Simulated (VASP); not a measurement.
# Mg3ZnO4 (R-3m) in VASP: reference runs

How does Mg3ZnO4 come out in PBE? The cell is run as given.

Program: VASP 6.6.1. These are calculated values, not measurements. Logs are shortened: lines on timing, memory, paths and dates and some standing lists are left out, and cuts for length are marked.

## 1. The crystal as given

It takes space group R-3m (No. 166, trigonal). Conventional cell: a = 3.026 Å, b = 3.026 Å, c = 29.568 Å, α = 90.00°, β = 90.00°, γ = 120.00°. Zn (site symmetry -3m) has 6 O at 2.16 Å as nearest neighbours. Mg (site symmetry 3m) is surrounded by 6 O at 2.12 to 2.14 Å. Mg (site symmetry -3m) is surrounded by 6 O at 2.14 Å. O (site symmetry 3m) is surrounded by 6 Mg at 2.14 Å. O (site symmetry 3m) has 3 Mg at 2.12 Å and 3 Zn at 2.16 Å as nearest neighbours.

The cell comes from a database or a generator and needn't be the stable form of this composition.

## 2. Single point, PBE

INCAR reads:

```
ALGO = Normal
EDIFF = 1E-7
ENCUT = 520
GGA = PE
ISIF = 2
ISMEAR = -1
LASPH = T
LCHARG = T
LELF = T
LREAL = F
LVHAR = T
LWAVE = F
NBANDS = 31
NELM = 100
PREC = Accurate
SIGMA = 0.05
```

KPOINTS reads:

```
k-points
0
Gamma
  10 10 10
```

POSCAR reads:

```
Mg3ZnO4
1.0
    1.5127971401      0.8734138361      9.8561544949
   -1.5127971401      0.8734138361      9.8561544949
    0.0000000000     -1.7468276722      9.8561544949
Zn Mg O
1 3 4
Direct
    0.0000000000      0.0000000000      0.0000000000
    0.2497780000      0.2497780000      0.2497780000
    0.5000000000      0.5000000000      0.5000000000
    0.7502220000      0.7502220000      0.7502220000
    0.1250710000      0.1250710000      0.1250710000
    0.3765170000      0.3765170000      0.3765170000
    0.6234830000      0.6234830000      0.6234830000
    0.8749290000      0.8749290000      0.8749290000
```

Potentials or basis: VASP PAW PBE potentials, release 64 (Zn, Mg, O).

The run is started by

```sh
$ cat potpaw_PBE.64/Zn/POTCAR potpaw_PBE.64/Mg/POTCAR potpaw_PBE.64/O/POTCAR > POTCAR
$ mpirun -np 1 vasp_std > vasp.out
```

OUTCAR:

```text
EDIFF = 1E-7
   ENCUT = 520
   GGA = PE
   ISIF = 2
   ISMEAR = -1
   LASPH = T
   LREAL = F
   NELM = 100
   PREC = Accurate

 ion  position               nearest neighbor table
   1  0.000  0.000  0.000-   7 2.16   7 2.16   6 2.16   6 2.16   7 2.16   6 2.16   2 3.03   4 3.03
                             2 3.03   4 3.03   2 3.03   4 3.03
   2  0.250  0.250  0.250-   7 2.12   7 2.12   7 2.12   8 2.14   8 2.14   8 2.14   3 3.02   3 3.02
                             3 3.02   1 3.03   1 3.03   1 3.03
   3  0.500  0.500  0.500-   5 2.14   5 2.14   8 2.14   8 2.14   5 2.14   8 2.14   4 3.02   2 3.02
                             4 3.02   2 3.02   4 3.02   2 3.02
   4  0.750  0.750  0.750-   6 2.12   6 2.12   6 2.12   5 2.14   5 2.14   5 2.14   3 3.02   3 3.02
                             3 3.02   1 3.03   1 3.03   1 3.03
   5  0.125  0.125  0.125-   4 2.14   4 2.14   4 2.14   3 2.14   3 2.14   3 2.14
   6  0.377  0.377  0.377-   4 2.12   4 2.12   4 2.12   1 2.16   1 2.16   1 2.16
   7  0.623  0.623  0.623-   2 2.12   2 2.12   2 2.12   1 2.16   1 2.16   1 2.16
   8  0.875  0.875  0.875-   2 2.14   2 2.14   2 2.14   3 2.14   3 2.14   3 2.14

  LATTYP: Found a trigonal (rhomboedric) cell.
 ALAT       =    10.0097546595
 COS(alpha) =     0.9543180621

  Lattice vectors:

 A1 = (   1.5127971401,   0.8734138361,   9.8561544949)
 A2 = (  -1.5127971401,   0.8734138361,   9.8561544949)
 A3 = (   0.0000000000,  -1.7468276722,   9.8561544949)

Analysis of symmetry for initial positions (statically):
=====================================================================
 Subroutine PRICEL returns:
 Original cell was already a primitive cell.

 Routine SETGRP: Setting up the symmetry group for a
 trigonal (rhombohedral) supercell.

 Subroutine GETGRP returns: Found 12 space group operations
 (whereof 12 operations were pure point group operations)
 out of a pool of 12 trial point group operations.

The static configuration has the point symmetry D_3d.

Analysis of symmetry for dynamics (positions and initial velocities):
=====================================================================
 Subroutine PRICEL returns:
 Original cell was already a primitive cell.

 Routine SETGRP: Setting up the symmetry group for a
 trigonal (rhombohedral) supercell.

 Subroutine GETGRP returns: Found 12 space group operations
 (whereof 12 operations were pure point group operations)
 out of a pool of 12 trial point group operations.

The dynamic configuration has the point symmetry D_3d.

 Subroutine INISYM returns: Found 12 space group operations
 (whereof 12 operations are pure point group operations),
 and found     1 'primitive' translations

----------------------------------------------------------------------------------------

                                     Primitive cell

  volume of cell :      78.1375

  direct lattice vectors                    reciprocal lattice vectors
     1.512797140  0.873413836  9.856154495     0.330513581  0.190822105  0.033819816
    -1.512797140  0.873413836  9.856154495    -0.330513581  0.190822105  0.033819816
     0.000000000 -1.746827672  9.856154495     0.000000000 -0.381644210  0.033819816

  length of vectors
    10.009754660 10.009754660 10.009754660     0.383139769  0.383139769  0.383139769

  position of ions in fractional coordinates (direct lattice)
     0.000000000  0.000000000  0.000000000
     0.249778000  0.249778000  0.249778000
     0.500000000  0.500000000  0.500000000
     0.750222000  0.750222000  0.750222000
     0.125071000  0.125071000  0.125071000
     0.376517000  0.376517000  0.376517000
     0.623483000  0.623483000  0.623483000
     0.874929000  0.874929000  0.874929000

  ion indices of the primitive-cell ions
   primitive index   ion index
                 1           1
                 2           2
                 3           3
                 4           4
                 5           5
                 6           6
                 7           7
                 8           8

----------------------------------------------------------------------------------------

 KPOINTS: k-points

Automatic generation of k-mesh.
 Grid dimensions read from file:
 generate k-points for:   10   10   10

 Generating k-lattice:

  Cartesian coordinates                     Fractional coordinates (reciprocal lattice)
     0.033051358  0.019082210  0.003381982     0.100000000  0.000000000  0.000000000
    -0.033051358  0.019082210  0.003381982     0.000000000  0.100000000  0.000000000
     0.000000000 -0.038164421  0.003381982     0.000000000  0.000000000  0.100000000

  Length of vectors
     0.038313977  0.038313977  0.038313977

  Shift w.r.t. Gamma in fractional coordinates (k-lattice)
     0.000000000  0.000000000  0.000000000

 Subroutine IBZKPT returns following result:
 ===========================================

 Found    116 irreducible k-points:

 Following reciprocal coordinates:
            Coordinates               Weight
  0.000000  0.000000  0.000000      1.000000
  0.100000  0.000000  0.000000      6.000000
  0.200000  0.000000  0.000000      6.000000
  0.300000 -0.000000  0.000000      6.000000
  0.400000  0.000000  0.000000      6.000000
  0.500000 -0.000000  0.000000      3.000000
[... 16 lines left out ...]
  0.300000  0.300000  0.000000      6.000000
  0.400000  0.300000  0.000000     12.000000
 [... further k-points ...]
   k-points           NKPTS =    116   k-points in BZ     NKDIM =    116   number of bands    NBANDS=     31
   number of dos      NEDOS =    301   number of ions     NIONS =      8
   total plane-waves  NPLWV = 512000
   dimension x,y,z NGX =    80 NGY =   80 NGZ =   80
   dimension x,y,z NGXF=   160 NGYF=  160 NGZF=  160
   ions per type =               1   3   4
   NGX,Y,Z   is equivalent  to a cutoff of  13.29, 13.29, 13.29 a.u.
   NGXF,Y,Z  is equivalent  to a cutoff of  26.57, 26.57, 26.57 a.u.
 SYSTEM =  unknown system
   PREC   = accura    normal or accurate (medium, high low for compatibility)
   ISTART =      0    job   : 0-new  1-cont  2-samecut
   ICHARG =      2    charge: 1-file 2-atom 10-const
   ISPIN  =      1    spin polarized calculation?
   LNONCOLLINEAR =      F non collinear calculations
   LSORBIT =      F    spin-orbit coupling
   LASPH  =      T    aspherical Exc in radial PAW
   ENCUT  =  520.0 eV  38.22 Ry    6.18 a.u.  18.61 18.61 18.61*2*pi/ulx,y,z
   NELM   =    100;   NELMIN=  2; NELMDL= -5     # of ELM steps
   EDIFF  = 0.1E-06   stopping-criterion for ELM
   LREAL  =      F    real-space projection
   EDIFFG = 0.1E-05   stopping-criterion for IOM
   NSW    =      0    number of steps for IOM
   IBRION =     -1    ionic relax: 0-MD 1-quasi-New 2-CG
   NFREE  =      0    steps in history (QN), initial steepest desc. (CG)
   ISIF   =      2    stress and relaxation
   ISYM   =      2    0-nonsym 1-usesym 2-fastsym
   POTIM  = 0.5000    time-step for ionic-motion
   TEBEG  =    0.0;   TEEND  =   0.0 temperature during run
   PSTRESS=    0.0 pullay stress
   NELECT =      42.0000    total number of electrons
   NUPDOWN=      -1.0000    fix difference up-down
   EMIN   =  10.00;   EMAX   =-10.00  energy-range for DOS
   EFERMI =   0.00;   METHOD = LEGACY
   ISMEAR =    -1;   SIGMA  =   0.05  broadening in eV -4-tet -1-fermi 0-gaus
   EFERMI_NEDOS =   21; number of points for ismear=-14 and -15
   IALGO  =     38    algorithm
   IMIX   =      4    mixing-type and parameters
     AMIX     =   0.40;   BMIX     =  1.00
     AMIX_MAG =   1.60;   BMIX_MAG =  1.00
  volume/ion in A,a.u.               =       9.77        65.91
  Fermi-wavevector in a.u.,A,eV,Ry     =   1.331082  2.515380 24.106515  1.771779
  Thomas-Fermi vector in A             =   2.460120
   LORBIT       =      0    0 simple, 1 ext, 2 COOP (PROOUT), +10 PAW based schemes
   GGA     = PE    functional components
   LHFCALC =     F    Hartree Fock is set to
   AEXX    =    0.0000 exact exchange contribution
   IVDW    =     0    specifies the selected vdW correction
   LEPSILON=     F    determine dielectric tensor
   LRPA    =     F    only Hartree local field effects (RPA)
 non-spin polarized calculation
  energy-cutoff  :      520.00
  volume of cell :       78.14
 maximum number of plane-waves:      2126
 NGX is ok and might be reduce to    80
   NGX = 37   NGY = 37   NGZ = 37

 number of electron      41.9999999 magnetization

 Free energy of the ion-electron system (eV)
  ---------------------------------------------------
  ext. energy  EPLUGINS =         0.00000000
  ---------------------------------------------------
  free energy    TOTEN  =       -44.37376715 eV

  energy without entropy =      -44.37376715  energy(sigma->0) =      -44.37376715

 E-fermi :   3.9625     XC(G=0): -11.2313

 val. band max:        2.8917878537   @ k =   0.5000   0.5000   0.5000
 cond. band min:       5.9978010699   @ k =   0.0000   0.0000   0.0000
 fundamental gap:      3.1060132162
 Fermi energy:         3.9624662449

 k-point     1 :       0.0000    0.0000    0.0000
  band No.  band energies     occupation
      1     -14.6473      2.00000
      2     -14.0755      2.00000
      3     -13.9777      2.00000
      4     -13.3300      2.00000
      5      -2.8274      2.00000
      6      -1.7910      2.00000
[... 23 lines left out ...]
     30      17.3335      0.00000
     31      18.4410      0.00000

 k-point     2 :       0.1000    0.0000    0.0000
  band No.  band energies     occupation
      1     -14.5574      2.00000
      2     -14.0202      2.00000
      3     -13.9023      2.00000
      4     -13.2965      2.00000
      5      -2.6983      2.00000
      6      -1.8785      2.00000
[... 740 lines left out ...]
 k-point    24 :       0.4000    0.3000    0.0000
  band No.  band energies     occupation
      1     -13.7458      2.00000
      2     -13.5419      2.00000
      3     -13.2999      2.00000
      4     -13.0656      2.00000
      5      -2.3998      2.00000
      6      -2.0924      2.00000
[... 23 lines left out ...]
     30      14.5389      0.00000
     31      15.0736      0.00000

 [... further k-points ...]

------------------------ aborting loop because EDIFF is reached ----------------------------------------

  FORCE on cell =-STRESS in cart. coord.  units (eV):
  Direction    XX          YY          ZZ          XY          YZ          ZX
  --------------------------------------------------------------------------------------
  -------------------------------------------------------------------------------------
  Total       -0.2330733     -0.2330733     -0.2148601      0.0000000      0.0000000     -0.0000000
  in kB       -4.7790716     -4.7790716     -4.4056182      0.0000000      0.0000000     -0.0000000
  external PRESSURE =      -4.6545871 kB  Pullay stress =       0.0000000 kB

 VOLUME and BASIS-vectors are now :
 -----------------------------------------------------------------------------
  energy-cutoff  :      520.00
  volume of cell :       78.14
      direct lattice vectors                 reciprocal lattice vectors
     1.512797140  0.873413836  9.856154495     0.330513581  0.190822105  0.033819816
    -1.512797140  0.873413836  9.856154495    -0.330513581  0.190822105  0.033819816
     0.000000000 -1.746827672  9.856154495     0.000000000 -0.381644210  0.033819816

 POSITION                                       TOTAL-FORCE (eV/Angst)
 -----------------------------------------------------------------------------------
      0.00000      0.00000      0.00000         0.000000     -0.000000     -0.000000
      0.00000      0.00000      7.38555         0.000000      0.000000     -0.045232
      0.00000      0.00000     14.78423        -0.000000     -0.000000     -0.000000
      0.00000      0.00000     22.18291         0.000000      0.000000      0.045232
      0.00000      0.00000      3.69816         0.000000     -0.000000      0.038756
      0.00000      0.00000     11.13303         0.000000      0.000000      0.048741
      0.00000      0.00000     18.43543         0.000000     -0.000000     -0.048741
      0.00000      0.00000     25.87031         0.000000      0.000000     -0.038756
 -----------------------------------------------------------------------------------
    total drift:                                0.000000     -0.000000      0.000000

  FREE ENERGIE OF THE ION-ELECTRON SYSTEM (eV)
  ---------------------------------------------------
  free  energy   TOTEN  =       -44.3737671541 eV

  energy  without entropy=      -44.3737671541  energy(sigma->0) =      -44.37376715
```

Run time: 38 min. Hardware: 1 thread of Intel Xeon Platinum 8559C (Emerald Rapids), shared host; peak memory 1.1 GiB.

Results:

```
Free energy            : -44.3738 eV
Pressure               : -0.5 GPa
Largest force          : 0.049 eV/Å
Band gap on the k mesh : 3.11 eV, indirect (least direct gap 3.13 eV)
```

Forces in eV/Å, atoms in the order of the input:
```
Zn   0.000  0.000  0.000
Mg   0.000  0.000 -0.045
Mg   0.000  0.000  0.000
Mg   0.000  0.000  0.045
O    0.000  0.000  0.039
O    0.000  0.000  0.049
O    0.000  0.000 -0.049
O    0.000  0.000 -0.039
```

A k mesh can miss the band edges.
